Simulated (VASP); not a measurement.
# NaHF2 (R-3m) in VASP: a series of runs

One crystal, NaHF2, is run at these levels: PBE; tasks: single point.

Program: VASP 6.6.1. These are calculated values, not measurements. Logs are shortened: lines on timing, memory, paths and dates and some standing lists are left out, and cuts for length are marked.

### 1 Starting point

It takes space group R-3m (No. 166, trigonal). Conventional cell: a = 3.474 Å, b = 3.474 Å, c = 13.750 Å, α = 90.00°, β = 90.00°, γ = 120.00°. Na (site symmetry -3m) is surrounded by 6 F at 2.32 Å. F (site symmetry 3m) has 1 H at 1.13 Å as nearest neighbours. H (site symmetry -3m) has 2 F at 1.13 Å as nearest neighbours.

### 2 Single point, PBE

Contents of INCAR:

```
ADDGRID = F
ALGO = Normal
EDIFF = 1E-6
ENCUT = 550
GGA = PE
ISIF = 2
ISMEAR = 0
LASPH = T
LCHARG = F
LREAL = F
LWAVE = F
NELM = 100
PREC = Low
SIGMA = 0.05
```

Contents of KPOINTS:

```
k-points
0
Gamma
  8 8 8
```

Contents of POSCAR:

```
NaHF2
1.0
    1.7370000000      1.0028574176      4.5833333333
   -1.7370000000      1.0028574176      4.5833333333
    0.0000000000     -2.0057148352      4.5833333333
Na F H
1 2 1
Direct
    0.0000000000      0.0000000000      0.0000000000
    0.5824000000      0.5824000000      0.5824000000
    0.4176000000      0.4176000000      0.4176000000
    0.5000000000      0.5000000000      0.5000000000
```

Potentials or basis: VASP PAW PBE potentials, release 64 (Na_pv, F, H).

Launch:

```sh
cat potpaw_PBE.64/Na_pv/POTCAR potpaw_PBE.64/F/POTCAR potpaw_PBE.64/H/POTCAR > POTCAR
mpirun -np 1 vasp_std > vasp.out
```

OUTCAR:

```text
EDIFF = 1E-6
   ENCUT = 550
   GGA = PE
   ISIF = 2
   ISMEAR = 0
   LASPH = T
   LREAL = F
   NELM = 100
   PREC = Low

 Found     65 irreducible k-points:

 Following reciprocal coordinates:
            Coordinates               Weight
  0.000000  0.000000  0.000000      1.000000
  0.125000 -0.000000  0.000000      6.000000
  0.250000 -0.000000  0.000000      6.000000
  0.375000  0.000000  0.000000      6.000000
  0.500000 -0.000000  0.000000      3.000000
  0.125000  0.125000  0.000000      6.000000
   k-points           NKPTS =     65   k-points in BZ     NKDIM =     65   number of bands    NBANDS=     15
   number of dos      NEDOS =    301   number of ions     NIONS =      4
   total plane-waves  NPLWV =  27000
   dimension x,y,z NGX =    30 NGY =   30 NGZ =   30
   dimension x,y,z NGXF=    30 NGYF=   30 NGZF=   30
   ions per type =               1   2   1
   NGX,Y,Z   is equivalent  to a cutoff of   9.97,  9.97,  9.97 a.u.
   NGXF,Y,Z  is equivalent  to a cutoff of   9.97,  9.97,  9.97 a.u.
 SYSTEM =  unknown system
   PREC   = low       normal or accurate (medium, high low for compatibility)
   ISTART =      0    job   : 0-new  1-cont  2-samecut
   ICHARG =      2    charge: 1-file 2-atom 10-const
   ISPIN  =      1    spin polarized calculation?
   LNONCOLLINEAR =      F non collinear calculations
   LSORBIT =      F    spin-orbit coupling
   LASPH  =      T    aspherical Exc in radial PAW
   ENCUT  =  550.0 eV  40.42 Ry    6.36 a.u.   9.57  9.57  9.57*2*pi/ulx,y,z
   NELM   =    100;   NELMIN=  2; NELMDL= -5     # of ELM steps
   EDIFF  = 0.1E-05   stopping-criterion for ELM
   LREAL  =      F    real-space projection
   EDIFFG = 0.1E-04   stopping-criterion for IOM
   NSW    =      0    number of steps for IOM
   IBRION =     -1    ionic relax: 0-MD 1-quasi-New 2-CG
   NFREE  =      0    steps in history (QN), initial steepest desc. (CG)
   ISIF   =      2    stress and relaxation
   ISYM   =      2    0-nonsym 1-usesym 2-fastsym
   POTIM  = 0.5000    time-step for ionic-motion
   TEBEG  =    0.0;   TEEND  =   0.0 temperature during run
   PSTRESS=    0.0 pullay stress
   NELECT =      22.0000    total number of electrons
   NUPDOWN=      -1.0000    fix difference up-down
   EMIN   =  10.00;   EMAX   =-10.00  energy-range for DOS
   EFERMI =   0.00;   METHOD = LEGACY
   ISMEAR =     0;   SIGMA  =   0.05  broadening in eV -4-tet -1-fermi 0-gaus
   EFERMI_NEDOS =   21; number of points for ismear=-14 and -15
   IALGO  =     38    algorithm
   IMIX   =      4    mixing-type and parameters
     AMIX     =   0.40;   BMIX     =  1.00
     AMIX_MAG =   1.60;   BMIX_MAG =  1.00
  volume/ion in A,a.u.               =      11.98        80.82
  Fermi-wavevector in a.u.,A,eV,Ry     =   1.263063  2.386844 21.705771  1.595329
  Thomas-Fermi vector in A             =   2.396440
   LORBIT       =      0    0 simple, 1 ext, 2 COOP (PROOUT), +10 PAW based schemes
   GGA     = PE    functional components
   LHFCALC =     F    Hartree Fock is set to
   AEXX    =    0.0000 exact exchange contribution
   IVDW    =     0    specifies the selected vdW correction
   LEPSILON=     F    determine dielectric tensor
   LRPA    =     F    only Hartree local field effects (RPA)
 non-spin polarized calculation
 Gauss-broadening in eV      SIGMA  =   0.05
  energy-cutoff  :      550.00
  volume of cell :       47.90
 maximum number of plane-waves:      1429
   NGX = 19   NGY = 19   NGZ = 19

 number of electron      22.0000503 magnetization

 Free energy of the ion-electron system (eV)
  ---------------------------------------------------
  ext. energy  EPLUGINS =         0.00000000
  ---------------------------------------------------
  free energy    TOTEN  =       -17.35910295 eV

  energy without entropy =      -17.35910295  energy(sigma->0) =      -17.35910295

 E-fermi :  -3.6698     XC(G=0):  -8.0818

 val. band max:       -3.8976195756   @ k =   0.5000   0.5000   0.5000
 cond. band min:       3.0253890244   @ k =   0.0000   0.0000   0.0000
 fundamental gap:      6.9230085999
 Fermi energy:        -3.6698131087

 k-point     1 :       0.0000    0.0000    0.0000
  band No.  band energies     occupation
      1     -24.4414      2.00000
      2     -23.3286      2.00000
      3     -22.3425      2.00000
      4     -22.3425      2.00000
      5     -22.1406      2.00000
      6      -8.8760      2.00000
      7      -4.4124      2.00000
      8      -4.4124      2.00000
      9      -4.1225      2.00000
     10      -4.1225      2.00000
     11      -4.0613      2.00000
     12       3.0254      0.00000
     13       9.3508      0.00000
     14      10.5351      0.00000
     15      13.7373      0.00000

 k-point     2 :       0.1250   -0.0000    0.0000
  band No.  band energies     occupation
      1     -24.4431      2.00000
      2     -23.3014      2.00000
      3     -22.3450      2.00000
      4     -22.3329      2.00000
      5     -22.1689      2.00000
      6      -8.8272      2.00000
      7      -4.6008      2.00000
      8      -4.4365      2.00000
      9      -4.2222      2.00000
     10      -4.1360      2.00000
     11      -4.0319      2.00000
     12       3.4430      0.00000
     13       9.4570      0.00000
     14      10.7274      0.00000
     15      13.3738      0.00000

 k-point     3 :       0.2500   -0.0000    0.0000
  band No.  band energies     occupation
      1     -24.4470      2.00000
      2     -23.2292      2.00000
      3     -22.3511      2.00000
      4     -22.3146      2.00000
      5     -22.2393      2.00000
      6      -8.7058      2.00000
      7      -5.0121      2.00000
      8      -4.4941      2.00000
      9      -4.3397      2.00000
     10      -4.1684      2.00000
     11      -4.0811      2.00000
     12       4.5253      0.00000
     13       9.6511      0.00000
     14      11.2267      0.00000
     15      11.5890      0.00000

 k-point     4 :       0.3750    0.0000    0.0000
  band No.  band energies     occupation
      1     -24.4506      2.00000
      2     -23.1433      2.00000
      3     -22.3573      2.00000
      4     -22.3519      2.00000
      5     -22.2674      2.00000
      6      -8.5792      2.00000
      7      -5.3766      2.00000
      8      -4.5509      2.00000
      9      -4.4022      2.00000
     10      -4.2002      2.00000
     11      -4.1841      2.00000
     12       5.9539      0.00000
     13       9.1031      0.00000
     14      10.8354      0.00000
     15      11.7529      0.00000

 k-point     5 :       0.5000   -0.0000    0.0000
  band No.  band energies     occupation
      1     -24.4520      2.00000
      2     -23.1016      2.00000
      3     -22.3919      2.00000
      4     -22.3598      2.00000
      5     -22.2608      2.00000
      6      -8.5249      2.00000
      7      -5.5179      2.00000
      8      -4.5742      2.00000
      9      -4.4065      2.00000
     10      -4.2476      2.00000
     11      -4.2133      2.00000
     12       7.2180      0.00000
     13       7.9024      0.00000
     14      11.3298      0.00000
     15      11.6233      0.00000

 k-point     6 :       0.1250    0.1250    0.0000
  band No.  band energies     occupation
      1     -24.4393      2.00000
      2     -23.3051      2.00000
      3     -22.3451      2.00000
      4     -22.3336      2.00000
      5     -22.1703      2.00000
      6      -8.8039      2.00000
      7      -4.5864      2.00000
      8      -4.4785      2.00000
      9      -4.2437      2.00000
     10      -4.0908      2.00000
     11      -4.0668      2.00000
     12       3.4997      0.00000
     13       9.1078      0.00000
     14      11.1157      0.00000
     15      13.5331      0.00000

 [... further k-points ...]

------------------------ aborting loop because EDIFF is reached ----------------------------------------

  FORCE on cell =-STRESS in cart. coord.  units (eV):
  Direction    XX          YY          ZZ          XY          YZ          ZX
  --------------------------------------------------------------------------------------
  -------------------------------------------------------------------------------------
  Total        0.3041360      0.3041360      1.3089762     -0.0000000      0.0000000     -0.0000000
  in kB       10.1720095     10.1720095     43.7794826     -0.0000000      0.0000000     -0.0000000
  external PRESSURE =      21.3745006 kB  Pullay stress =       0.0000000 kB

 VOLUME and BASIS-vectors are now :
 -----------------------------------------------------------------------------
  energy-cutoff  :      550.00
  volume of cell :       47.90
      direct lattice vectors                 reciprocal lattice vectors
     1.737000000  1.002857418  4.583333333     0.287852619  0.166191787  0.072727273
    -1.737000000  1.002857418  4.583333333    -0.287852619  0.166191787  0.072727273
     0.000000000 -2.005714835  4.583333333     0.000000000 -0.332383575  0.072727273

 POSITION                                       TOTAL-FORCE (eV/Angst)
 -----------------------------------------------------------------------------------
      0.00000      0.00000      0.00000         0.000000     -0.000000     -0.000000
      0.00000      0.00000      8.00800         0.000000     -0.000000      0.381467
      0.00000      0.00000      5.74200         0.000000      0.000000     -0.381467
      0.00000      0.00000      6.87500         0.000000     -0.000000      0.000000
 -----------------------------------------------------------------------------------
    total drift:                               -0.000000     -0.000000      0.000000

  FREE ENERGIE OF THE ION-ELECTRON SYSTEM (eV)
  ---------------------------------------------------
  free  energy   TOTEN  =       -17.3591029475 eV

  energy  without entropy=      -17.3591029475  energy(sigma->0) =      -17.35910295
```

Run time: 70 s. Hardware: 1 thread of AMD EPYC, shared host; peak memory 0.12 GiB.

The run converged, but some of its settings lie outside the range that counts as converged, so its numbers aren't taken as properties of the crystal.

Results:

| Quantity | Value |
| --- | --- |
| Free energy | -17.3591 eV |
| Pressure | 2.1 GPa |
| Largest force | 0.381 eV/Å |
| Band gap on the k mesh | 6.92 eV, indirect (least direct gap 7.09 eV) |

### 3 Single point, PBE

Edit INCAR of step 2 so:

```diff
@@ -12,3 +12,3 @@
 NELM = 100
-PREC = Low
+PREC = Normal
 SIGMA = 0.05
```

KPOINTS is that of step 2.

POSCAR is that of step 2.

Potentials or basis: VASP PAW PBE potentials, release 64 (Na_pv, F, H).

Launch:

```sh
cat potpaw_PBE.64/Na_pv/POTCAR potpaw_PBE.64/F/POTCAR potpaw_PBE.64/H/POTCAR > POTCAR
mpirun -np 1 vasp_std > vasp.out
```

It took 72 s on 1 thread of AMD EPYC, shared host; peak memory 0.16 GiB.

These settings aren't checked as converged: the numbers below hold their error.

What came out:

- Free energy: -17.3375 eV
- Pressure: 2.0 GPa
- Largest force: 0.360 eV/Å
- Band gap on the k mesh: 6.95 eV, indirect (least direct gap 7.10 eV)
